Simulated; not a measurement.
# Si (Fd-3m): notebook

The runs below take Si through relaxation of cell and atoms, with HSE03, HF, B3LYP, HSEsol.

All numbers are computed with an electronic-structure code; they aren't measurements. Logs are shortened: lines on timing, memory, paths and dates and some standing lists are left out, and cuts for length are marked.

## (1) The structure

Symmetry: Fd-3m, No. 227, cubic system. Conventional cell: a = 5.444 Å, b = 5.444 Å, c = 5.444 Å, α = 90.00°, β = 90.00°, γ = 90.00°. Around Si (site symmetry -43m) lie 4 Si at 2.36 Å.

## (2) Relaxation of cell and atoms, HSE03

Input file input.yaml:

```yaml
crystal:
  lattice:
    - [0.0, 2.7218511865, 2.7218511865]
    - [2.7218511865, 0.0, 2.7218511865]
    - [2.7218511865, 2.7218511865, 0.0]
  atoms:
    - { symbol: Si, position: [0.5, 0.5, 0.5] }
    - { symbol: Si, position: [0.75, 0.75, 0.75] }
hamiltonian:
  xc: { exchange: pbe, correlation: pbe, exx: { coeff: 0.25, omega: 0.3 } }
  pseudopotentials: { kind: paw }
kpoints:
  mp_grid: { grid: [4, 4, 4] }
scf:
  occupations: { method: fermi_dirac, width: 0.05 }
output:
  forces: true
  stress: true
relax:
  f_tol: 0.01
  max_steps: 40
  cell: { stress_tol: 0.05 }
```

Potentials or basis: built-in PAW.

On the command line:

```sh
$ dft run input.yaml --threads 2 --pin off --max-ram 5632MiB --backend cpu --events-out ev --progress --plain --runs-dir out
```

The log of the run:

```text
Warning: RAYON_NUM_THREADS=2 ignored (pool sized by the plan → 2); use --threads N
Engine: dft, x86_64-unknown-linux-gnu
Pseudopotentials: kind: paw
Pseudopotential: Si, paw, valence charge 4, recommended cutoff 420 eV (normal), Si.paw
Functional definition: unnamed
  parameter a_1 = 0.25
  parameter omega_1 = 0.3/angstrom
  exchange = pbe_x + (-a_1)*pbe_x_sr(omega_1) + a_1*exact_x_sr(omega_1)
  correlation = pbe_c
Crystal: 2 atoms, lattice volume = 40.330 Å³
Basis set: ecut = 420 eV, 749 PW (Γ), exchange–correlation on 54×54×54 points (8 copies of the dense FFT grid, shifted against one another)
Bands: 8, of which v1, the nominal top of the filled ones, is band 4 counted from 1 (3 counted from 0)
Symmetry: 48 space group operations
Space group: Fd-3m (ITA 227), of the structure as read, at distance tolerance 3.4e-5 Å
k-points: 8 of 64
Non-local potential: Si, projectors of the file, l = 0: 2, l = 1: 2, l = 2: 2
PAW form: soft (Blöchl's): semilocal exchange-correlation on the pseudo side does not see the compensation charge
PAW frozen core: Si, regenerated for the run's functional, and the local potential with it (the file was generated under x = pbe(κ = 0.804, μ = 0.2195149727645171), c = pbe(β = 0.06672455060314922))
PAW one-centre angular grid: Si, 110 points (default); XC on 64 Gauss nodes
Initial density: superposition of atomic densities (neutral atoms: chi_scale 0, normalization atom), corrected by the library's trained network
Initial wavefunctions: pseudopotential atomic-orbital guess
Functional: x = pbe(κ = 0.804, μ = 0.2195149727645171), c = pbe(β = 0.06672455060314922), warm-up for x = pbe(κ = 0.804, μ = 0.2195149727645171) + 0.25 (exact − pbe) at short range (hse, ω = 0.3 Å⁻¹), c = pbe(β = 0.06672455060314922)
SCF iter   1: F=—  HF=-1271.424065 eV  |F-HF|=—  |Δ(HF+E_count)|=         —  Δρ=1.63e-3  dr2=1.55e-3  ethr=1.77e-3  ⟨swp⟩=5.9  Hψ=306  notcnv=0
preconditioner: auto → none  [insulator: Δε(μ)=0.715 eV  Ē_g=9.372 eV  σ=0.050 eV  W_gap=1.00  n_scr=8 (ndim 8)  ℏωp=16.5 eV  f_vac=0.000  D(μ)=0.00/eV (n_scr^D=0)]
SCF iter   2: F=—  HF=-1271.423907 eV  |F-HF|=—  |Δ(HF+E_count)|=   1.58e-4  Δρ=6.66e-4  dr2=2.27e-4  ethr=1.94e-5  ⟨swp⟩=3.0  Hψ=131  notcnv=0  defer=3
iter 3 solved again at ethr=2.30e-8 eV; its pass at ethr=2.84e-6 eV (dr2=1.84e-6 eV) is discarded
SCF iter   3: F=-1271.423951 eV  HF=-1271.423947 eV  |F-HF|=4.15e-6  |Δ(HF+E_count)|=   4.00e-5  Δρ=9.14e-5  dr2=1.83e-6  ethr=2.30e-8  ⟨swp⟩=3.8  Hψ=261  notcnv=0
SCF 1 stopped early in 3 iterations: F = -1271.423951 eV  dr2 = 1.83e-6
Initial density: handed on by an earlier stage of this run
Initial wavefunctions: those handed on with the density
Functional: x = pbe(κ = 0.804, μ = 0.2195149727645171) + 0.25 (exact − pbe) at short range (hse, ω = 0.3 Å⁻¹), c = pbe(β = 0.06672455060314922)
Exchange kernel: α = 0.2500, screened, ω = 0.3000 Å⁻¹, Wigner–Seitz truncation, v(0) = 502.2326 eV·Å³, q-mesh 4×4×4, nearest image of the exchange supercell L = 15.40 Å, pair-density grid 20×20×20, without the augmentation charges, whose exchange is taken in its separable form by FFT convolution over the k-point mesh (sized by the pseudopotential files, 24×24×24 at the most), smooth part of the exact exchange by density-matrix convolution
Frozen-core exchange: fock
SCF iter   1: F=—  HF=-1272.379537 eV  |F-HF|=—  |Δ(HF+E_count)|=         —  Δρ=2.85e-3  dr2=2.49e-3  ethr=2.29e-7  ⟨swp⟩=7.6  Hψ=368  notcnv=0
[... 88 lines left out ...]
SCF iter   2: F=-1272.380527 eV  HF=-1272.380527 eV  |F-HF|=4.55e-13  |Δ(HF+E_count)|=    0.00e0  Δρ=1.24e-8  dr2=1.03e-14  ethr=1.00e-12  ⟨swp⟩=2.0  Hψ=96  notcnv=0
SCF 10 converged in 2 iterations: F = -1272.380527 eV  dr2 = 1.03e-14
  Residual-converged pass: ⟨swp⟩=3.0  Hψ=126  notcnv=0  max |occ|·‖R‖ = 9.7e-9 eV (tolerance 1.0e-8 eV)  dr2=1.08e-14  dr2_onsite=3.06e-16  max |Δocc| = 1.4e-18
hybrid outer 2: dexx = +7.461e-14 eV, tail = 2.16e-14 eV, Δε = 2.11e-7 eV (about 2.11e-7 eV left of the loop's levels)
relax step   4: F+E_penalty+E_count = -1272.38052739 eV  Δ(F+E_penalty+E_count) = -1.652e-5 eV  max|allowed force component| = 7.401e-17 eV/Å  Δτ_max = 0.0000 Å  P = +0.003 GPa  Ω = 40.573 Å³  stress off target by 2.51e-3 GPa  SCF on the basis re-selected at this cell (its energy is not comparable with the rows above)  (5 SCF iters)
basis re-selected at this cell: Δ(F+E_penalty+E_count) = -1.652e-5 eV, ΔP = +0.002 GPa vs the last step (what re-selecting the basis moved, of the pressure what is left beyond the Pulay correction that the steps carried, after the strain that the cell walked since its last selection, with what the two solves' SCF thresholds leave and, on support functions, any second-order correction that the steps lacked; it is no measure of the basis error at this ecutwfc). This SCF's stress stands 2.51e-3 GPa from its target on what of the cell is left free (relax.cell.stress_tol is 5.00e-2 GPa) and its largest allowed force component is 7.40e-17 eV/Å (relax.f_tol is 1.00e-2 eV/Å): within both
hybrid SCF converged: 2 outer / 5 inner (+0 warm-up), last move |dexx| = 7.46e-14 eV, tail = 2.16e-14 eV
Stability not checked: this state was not tested for a lower state beside it, because the functional holds exact exchange (a hybrid, or Hartree-Fock), whose exchange loop this test does not read (fock_operator; see scf.lower_state_search)
Free energy (F): -1272.380527 eV
Frozen-core exchange: fock
Harris-Foulkes:  -1272.380527 eV  (|F-HF|=4.55e-13)
Internal energy: -1272.380526 eV  (E = F + TS)
E sigma→0 (E₀):  -1272.380527 eV
Entropy (-TS):   -0.000001 eV (-0.001 meV/atom)
Fermi energy:    6.423174 eV
--- Per-component energies (eV) ---
  E_band       = 3.332740
  E_kinetic    = 81.095337
  E_local      = -55.056891  (includes V_loc(G=0)·N_el)
  E_nonlocal   = 50.485464
  E_hartree    = 15.388990
  E_xc         = -91.670384
  E_vxc        = -77.618545  (∫ρ·V_xc dr)
  E_exx        = -9.917861  (= α·E_x^exact, valence–valence)
  E_paw        = -1035.058845  (= ΣΔE_a)
  E_vpaw       = -6.514893  (= ΣTr[D̂ρ^β])
  E_aug_tail   = 0.000012  (compensation charges beyond the density's cutoff)
  E_ewald      = -227.529400
  E_core_change = -0.116947  (= ΣΔE_core)
  E_smearing   = -0.000001  (= −TS)
  E_closure    = 0.000000  (closes the sum)
  Σ components = -1272.380527   (vs F -1272.380527, Δ=0.00e0)
--- Forces (eV/Å), atoms counted from 1 ---
  atom   1  Si     0.00000000     0.00000000    -0.00000000
  atom   2  Si    -0.00000000     0.00000000     0.00000000
  max |Σ_I F_I| component: 7.40e-17 eV/Å
--- Stress (GPa, compression-positive) ---
        0.002512      -0.000000      -0.000000
       -0.000000       0.002512       0.000000
       -0.000000      -0.000000       0.002512
  P = ⅓ Tr σ = 0.0025 GPa (0.025 kbar)
--- Band table (eV; the first three rows and the last of 8) ---
  k-point 0: bands = ["-7.1878", "5.8544", "5.8544", "5.8544", "9.0051", "9.0051"]
  k-point 1: bands = ["-6.3130", "1.6687", "5.0607", "5.0607", "8.4234", "9.9885"]
  k-point 2: bands = ["-4.6432", "-1.6603", "4.5773", "4.5773", "7.9041", "9.8120"]
  k-point 7: bands = ["-2.4683", "-2.4683", "1.7938", "1.7938", "10.7126", "10.7126"]
  guard bands above this table: 2 of the run's 8 bands. The solve was not asked for them (output.publish_guard_bands: true or output.eigenvalues: true publishes all)
--- Relaxed structure (3 steps of the walk, 3 accepted, 1 SCFs on fresh bases) ---
  F+E_penalty+E_count = -1272.38052739 eV   max|allowed force component| = 7.401e-17 eV/Å   (the final SCF, on the basis selected at the relaxed cell)
  cell:  # Å, volume = 40.5728 Å³
    - [-1.7196880611022615e-33, 2.7273128490071685, 2.7273128490071685]
    - [2.7273128490071685, -3.554021992944674e-33, 2.7273128490071685]
    - [2.7273128490071685, 2.7273128490071685, -3.362945541711089e-33]
  atoms:
    - { symbol: Si, position: [0.5, 0.5, 0.5] }
    - { symbol: Si, position: [0.75, 0.75, 0.75] }
```

Wall time 44 s (2 threads of Intel Xeon at 2.50GHz (Skylake/Cascade Lake), shared host); peak memory 0.47 GiB.

Results:

```
Free energy                            : -1272.3805 eV
Relaxed volume                         : 20.29 Å³/atom
Relaxed cell                           : a = 3.857 Å, b = 3.857 Å, c = 3.857 Å, α = 60.00°, β = 60.00°, γ = 60.00°
Space group after relaxing (to 0.05 Å) : Fd-3m (No. 227)
Energy gained by relaxing              : 0.2 meV/atom
Ionic steps                            : 4
Pressure after relaxing                : 0.0 GPa
Band gap on the k mesh                 : 1.17 eV, indirect (least direct gap 3.15 eV)
```

Step by step:
```
step  energy change (eV)  largest force (eV/Å)  volume (Å³)
   1              0.0000                0.0000        40.33
   2             -0.0004                0.0000        40.53
   3             -0.0004                0.0000        40.57
   4             -0.0004                0.0000        40.57
```

Final structure:
```
Si
1.0
     0.00000    2.72731    2.72731
     2.72731    0.00000    2.72731
     2.72731    2.72731    0.00000
Si
2
Direct
  0.50000 0.50000 0.50000
  0.75000 0.75000 0.75000
```

Levels at points of the mesh, in eV from the valence-band top:
| k point | band 1 | band 2 | band 3 | band 4 | band 5 | band 6 |
| --- | --- | --- | --- | --- | --- | --- |
| (0.00, 0.00, 0.00) | -13.04 | 0.00 | 0.00 | 0.00 | 3.15 | 3.15 |
| (0.00, 0.00, -0.50) | -10.50 | -7.51 | -1.28 | -1.28 | 2.05 | 3.96 |
| (0.00, -0.50, -0.50) | -8.49 | -8.49 | -3.05 | -3.05 | 1.17 | 1.17 |

Caveat: the k mesh is coarse (spacing up to 0.50 Å⁻¹), so the values aren't converged, least of all with exact exchange; the plane-wave basis is chosen anew once the cell has moved, so the energies of steps on either side of that aren't comparable; the PAW data sets come from PBE, with cores solved anew for the run's functional, which leaves a small shift of forces and pressure.

## (3) Relaxation of cell and atoms, HF

Edit input.yaml of step 2 so:

```diff
@@ -9,3 +9,3 @@
 hamiltonian:
-  xc: { exchange: pbe, correlation: pbe, exx: { coeff: 0.25, omega: 0.3 } }
+  xc: hf
   pseudopotentials: { kind: paw }
```

Potentials or basis: built-in PAW.

On the command line:

```sh
$ dft run input.yaml --threads 2 --pin off --max-ram 5632MiB --backend cpu --events-out ev --progress --plain --runs-dir out
```

Run time: 39 s. Hardware: 2 threads of Intel Xeon at 2.50GHz (Skylake/Cascade Lake), shared host; peak memory 0.48 GiB.

Results (log left out):

```yaml
Free_energy: -1247.4517 eV
Relaxed_volume: 20.94 Å³/atom
Relaxed_cell: a = 3.898 Å, b = 3.898 Å, c = 3.898 Å, α = 60.00°, β = 60.00°, γ = 60.00°
Space_group_after_relaxing_to_0.05_Å: Fd-3m (No. 227)
Energy_gained_by_relaxing: 10.1 meV/atom
Ionic_steps: 4
Pressure_after_relaxing: 0.0 GPa
Band_gap_on_the_k_mesh: 6.78 eV, indirect (least direct gap 9.17 eV)
```

Step by step:
```
step  energy change (eV)  largest force (eV/Å)  volume (Å³)
   1              0.0000                0.0000        40.33
   2             -0.0197                0.0000        41.77
   3             -0.0198                0.0000        41.88
   4             -0.0201                0.0000        41.88
```

Final structure:
```
Si
1.0
     0.00000    2.75628    2.75628
     2.75628    0.00000    2.75628
     2.75628    2.75628    0.00000
Si
2
Direct
  0.50000 0.50000 0.50000
  0.75000 0.75000 0.75000
```

Levels at points of the mesh, in eV from the valence-band top:
| k point | band 1 | band 2 | band 3 | band 4 | band 5 | band 6 |
| --- | --- | --- | --- | --- | --- | --- |
| (0.00, 0.00, 0.00) | -16.55 | 0.00 | 0.00 | 0.00 | 9.17 | 9.17 |
| (0.00, 0.00, -0.50) | -13.39 | -9.37 | -1.52 | -1.52 | 7.80 | 10.10 |
| (0.00, -0.50, -0.50) | -10.80 | -10.80 | -3.65 | -3.65 | 6.78 | 6.78 |

Caveat: the k mesh is coarse (spacing up to 0.50 Å⁻¹), so the values aren't converged, least of all with exact exchange; the plane-wave basis is chosen anew once the cell has moved, so the energies of steps on either side of that aren't comparable; the PAW data sets come from PBE, with cores solved anew for the run's functional, which leaves a small shift of forces and pressure.

## (4) Relaxation of cell and atoms, B3LYP

Edit input.yaml of step 3 so:

```diff
@@ -9,3 +9,3 @@
 hamiltonian:
-  xc: hf
+  xc: b3lyp
   pseudopotentials: { kind: paw }
@@ -18,2 +18,6 @@
   stress: true
+  write_density: true
+  write_potential: true
+  elf: true
+  volumetric_format: npy
 relax:
```

On the command line:

```sh
$ dft run input.yaml --threads 2 --pin off --max-ram 5632MiB --backend cpu --events-out ev --progress --plain --runs-dir out
```

It took 32 s on 2 threads of Intel Xeon at 2.50GHz (Skylake/Cascade Lake), shared host; peak memory 0.49 GiB.

Results (log left out):

* Free energy: -1279.6963 eV
* Relaxed volume: 20.73 Å³/atom
* Relaxed cell: a = 3.885 Å, b = 3.885 Å, c = 3.885 Å, α = 60.00°, β = 60.00°, γ = 60.00°
* Space group after relaxing (to 0.05 Å): Fd-3m (No. 227)
* Energy gained by relaxing: 4.7 meV/atom
* Ionic steps: 4
* Pressure after relaxing: 0.0 GPa
* Band gap on the k mesh: 2.03 eV, indirect (least direct gap 3.86 eV)

Step by step:
```
step  energy change (eV)  largest force (eV/Å)  volume (Å³)
   1              0.0000                0.0000        40.33
   2             -0.0087                0.0000        41.23
   3             -0.0091                0.0000        41.46
   4             -0.0093                0.0000        41.46
```

Final structure:
```cif
data_structure
_symmetry_space_group_name_H-M 'P 1'
_symmetry_Int_Tables_number 1
_cell_length_a 3.8849
_cell_length_b 3.8849
_cell_length_c 3.8849
_cell_angle_alpha 60.000
_cell_angle_beta 60.000
_cell_angle_gamma 60.000
_cell_volume 41.46
loop_
_atom_site_label
_atom_site_type_symbol
_atom_site_fract_x
_atom_site_fract_y
_atom_site_fract_z
_atom_site_occupancy
Si1 Si 0.50000 0.50000 0.50000 1
Si2 Si 0.75000 0.75000 0.75000 1
```

Levels at points of the mesh, in eV from the valence-band top:
| k point | band 1 | band 2 | band 3 | band 4 | band 5 | band 6 |
| --- | --- | --- | --- | --- | --- | --- |
| (0.00, 0.00, 0.00) | -12.73 | 0.00 | 0.00 | 0.00 | 3.86 | 3.86 |
| (0.00, 0.00, -0.50) | -10.33 | -7.34 | -1.24 | -1.24 | 2.63 | 4.74 |
| (0.00, -0.50, -0.50) | -8.38 | -8.38 | -2.93 | -2.93 | 2.03 | 2.03 |

Caveat: the k mesh is coarse (spacing up to 0.50 Å⁻¹), so the values aren't converged, least of all with exact exchange; the plane-wave basis is chosen anew once the cell has moved, so the energies of steps on either side of that aren't comparable; the PAW data sets come from PBE, with cores solved anew for the run's functional, which leaves a small shift of forces and pressure.

(Part 1 of 2 ends here.)
